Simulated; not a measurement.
## MgTl: levels along high-symmetry lines

```
Mg Tl
1.0
     3.63500    0.00000    0.00000
     0.00000    3.63500    0.00000
     0.00000    0.00000    3.63500
Mg Tl
1 1
Cartesian
  0.0000 0.0000 0.0000
  1.8175 1.8175 1.8175
```

Atoms are numbered in the order listed.

The conventional cell has a = 3.635 Å, b = 3.635 Å, c = 3.635 Å, α = 90.00°, β = 90.00°, γ = 90.00°. Mg (atom 1) is surrounded by 8 Tl at 3.15 Å. Tl (atom 2) is surrounded by 8 Mg at 3.15 Å.

The cell comes from COD entry 1523145, which wasn't checked; take it as a given geometry. It is an old determination, and later ones may differ.

Spin–orbit coupling is left out, though it moves levels of the heavy atoms by tenths of an eV or more.

The calculation used an electronic-structure code, DFT, r2SCAN, all-electron LAPW, scalar-relativistic.

Settings: a Γ-centred 10×10×10 k mesh, Fermi–Dirac smearing of 0.08 eV, basis error target 1 meV/atom, no spin polarisation.

Points in fractions of the reciprocal vectors of this cell: Γ (0, 0, 0), X (0, 0.5, 0), M (0.5, 0.5, 0), R (0.5, 0.5, 0.5). The path joins them by straight lines in the order Γ–X–M–Γ–R–X–R–M; legs that retrace an earlier one aren't tabulated. Energies are in eV from the Fermi level.

(1) Metal or insulator at this level of theory?

(2) Tabulate bands 20 to 25, counted from the lowest band of the run, along the path.

## Answers

(1) No gap opens: metallic or semimetallic.

(2) 
```csv
k (1/Å),point,band 20,band 21,band 22,band 23,band 24,band 25
0.00,Γ,-11.95,-10.14,2.58,2.58,2.58,4.05
0.17,,-11.95,-10.01,1.06,2.72,2.72,4.57
0.35,,-11.95,-9.64,-0.99,3.13,3.13,4.95
0.52,,-11.94,-9.02,-2.87,3.76,3.76,5.43
0.69,,-11.94,-8.24,-4.41,4.49,4.49,6.04
0.86,X,-11.94,-7.76,-5.16,4.90,4.90,6.35
1.04,,-11.95,-7.65,-5.01,3.39,5.06,5.26
1.21,,-11.97,-7.33,-4.59,1.34,3.52,5.54
1.38,,-11.87,-6.79,-3.95,-0.56,1.89,6.28
1.56,,-11.78,-6.10,-3.21,-2.09,0.56,7.13
1.73,M,-11.75,-5.69,-2.79,-2.79,-0.06,7.61
1.97,,-11.82,-6.53,-2.54,-2.48,1.19,6.61
2.22,,-11.97,-7.95,-1.85,-1.60,3.86,4.99
2.46,,-12.00,-9.14,-0.66,-0.25,3.69,5.58
2.71,,-11.97,-9.89,1.02,1.41,2.86,5.09
2.95,Γ,-11.95,-10.14,2.58,2.58,2.58,4.05
3.25,,-11.98,-9.77,0.99,1.54,1.54,6.42
3.55,,-12.05,-8.66,-0.35,0.29,0.29,7.66
3.85,,-11.96,-6.91,-0.91,-0.39,-0.39,4.76
4.15,,-11.80,-4.87,-0.74,-0.47,-0.47,2.62
4.45,R,-11.74,-3.72,-0.32,-0.32,-0.32,2.17
4.69,,-11.77,-4.48,-1.25,-0.19,0.01,2.06
4.94,,-11.83,-5.80,-2.76,0.41,0.96,2.81
5.18,,-11.92,-6.89,-4.04,1.54,2.38,3.81
5.43,,-11.97,-7.54,-4.87,3.22,3.98,5.11
5.67,X,-11.94,-7.76,-5.16,4.90,4.90,6.35
6.89,R,-11.74,-3.72,-0.32,-0.32,-0.32,2.17
7.07,,-11.74,-4.10,-0.78,-0.78,0.39,1.52
7.24,,-11.75,-4.74,-1.56,-1.56,0.84,1.99
7.41,,-11.75,-5.27,-2.22,-2.22,0.34,4.03
7.58,,-11.75,-5.59,-2.65,-2.65,0.04,6.22
7.76,M,-11.75,-5.69,-2.79,-2.79,-0.06,7.61
```

Run time: the run behind this (2 atoms in its input) took 12 s (wall time) on one thread (processor not recorded). The program was a development build.
